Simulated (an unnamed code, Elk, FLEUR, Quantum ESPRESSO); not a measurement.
## HfN: 4 runs at one level of theory

```xyz
2
Lattice="0.0000 2.2560 2.2560 2.2560 0.0000 2.2560 2.2560 2.2560 0.0000" Properties=species:S:1:pos:R:3 pbc="T T T"
Hf    0.0000    0.0000    0.0000
N     2.2560    2.2560    2.2560
```

Alike in all runs: task equation of state; functional PBEsol; k mesh 10 × 10 × 10; occupations fermi-dirac, width 0.05 eV; no spin polarisation; no spin-orbit coupling.

```
                               program and potentials  plane-wave cutoff (eV)  notes  equilibrium volume (Å³/atom)  bulk modulus (GPa)
Quantum ESPRESSO, PseudoDojo 0.4.1 SR PBEsol standard                    1143      -                         11.37               286.9
      unnamed, all-electron LAPW, scalar-relativistic                       -      -                         11.41               283.8
                           FLEUR, all-electron, FLAPW                       -      -                         11.41               284.3
                Elk, all-electron APW+lo, large basis                       -      -                         11.40               283.4
```

The equilibrium volume spans 11.37 (Quantum ESPRESSO, PseudoDojo 0.4.1 SR PBEsol standard) to 11.41 Å³/atom (unnamed code, all-electron LAPW, scalar-relativistic), with all-electron results at 11.40 to 11.41. The bulk modulus spans 283.4 (Elk, all-electron APW+lo, large basis) to 286.9 GPa (Quantum ESPRESSO, PseudoDojo 0.4.1 SR PBEsol standard), with all-electron results at 283.4 to 284.3.

The functional is the same throughout but for its coding, so the spread measures potentials, basis and numerics; runs on potential files found faulty are left out.

The four runs describe the same dense, stiff nitride, and the three all-electron codes are nearly indistinguishable. The pseudopotential calculation gives the smallest volume and the largest bulk modulus, the usual pairing when bonds are slightly shorter. The pairing does not hold in every row, however: Elk has a marginally smaller volume than the other all-electron codes but the lowest bulk modulus. The small offset of the pseudopotential result probably comes from its treatment of the core region.

The high resistance to compression fits the established bonding picture of rocksalt group 4 nitrides. Hf d and N p states form strong, partly ionic covalent bonds whose bonding states are filled, while the remaining valence electron enters mainly metal d states and makes the compound metallic. Compression therefore works against both short-range repulsion and a well-occupied bonding network. The bulk modulus covers only uniform compression of the ideal stoichiometric crystal, so neither hardness nor the effect of the nitrogen vacancies common in real samples follows from it.

Wall-clock times with 2 atoms in the input, where recorded: PBEsol equation of state in the unnamed code, 96 s on one thread of AMD EPYC 7R13 (Zen 3). The hosts were shared with other jobs. The unnamed code was a development build. The version of Quantum ESPRESSO was 7.5.
